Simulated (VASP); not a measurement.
Set up this calculation in VASP 6.6.1, as the native input.

* Task: single point
* Functional: PBE
* Potentials or basis: VASP PAW PBE potentials, release 64 (Zr_sv, Pb_d, O)
* Cutoff: 520 eV
* k mesh: 4 × 4 × 4
* Occupations: gaussian, width 0.1 eV
* Spin: no spin polarisation
* Dipole correction: no
* Further INCAR settings: ALGO = Normal; EDIFF = 1e-06; NBANDS = 30

The structure of ZrPbO3 lies in POSCAR:

```
ZrPbO3
1.0
    4.2089330000      0.0000000000      0.0000000000
    0.0000000000      4.2089330000      0.0000000000
    0.0000000000      0.0000000000      4.2089330000
Zr Pb O
1 1 3
Direct
    0.0000000000      0.0000000000      0.0000000000
    0.5000000000      0.5000000000      0.5000000000
    0.5000000000      0.0000000000      0.0000000000
    0.0000000000      0.0000000000      0.5000000000
    0.0000000000      0.5000000000      0.0000000000
```

The cell is a database's computed one.

These files were run (other wordings do the same):

INCAR

```
SYSTEM = ZrPbO3
PREC = Accurate ; ENCUT = 520
EDIFF = 1E-6 ; ISMEAR = 0
SIGMA = 0.1 ; LREAL = .FALSE.
LASPH = .TRUE. ; NELM = 80
ALGO = Normal ; ISIF = 2
LWAVE = .FALSE. ; LCHARG = .TRUE.
GGA = PE ; LELF = .TRUE.
LVHAR = .TRUE. ; NBANDS = 30
```

KPOINTS

```
regular mesh
0
G
  4 4 4
  0 0 0
```

Potentials or basis: VASP PAW PBE potentials, release 64 (Zr_sv, Pb_d, O).

Run with:

```sh
$ cat potpaw_PBE.64/Zr_sv/POTCAR potpaw_PBE.64/Pb_d/POTCAR potpaw_PBE.64/O/POTCAR > POTCAR
$ mpirun -np 1 vasp_std > vasp.out
```

It gave:

```yaml
Pressure: -2.3 GPa
Band_gap_on_the_k_mesh: 2.27 eV, indirect (least direct gap 2.42 eV)
```

Caveat: spin-orbit coupling is left out, which as a rule narrows the gap of such compounds by several tenths of an eV.

Wall time 15 s on 1 thread of AMD EPYC 9R45 (Zen 5), with other jobs on the host, peak memory 0.14 GiB.
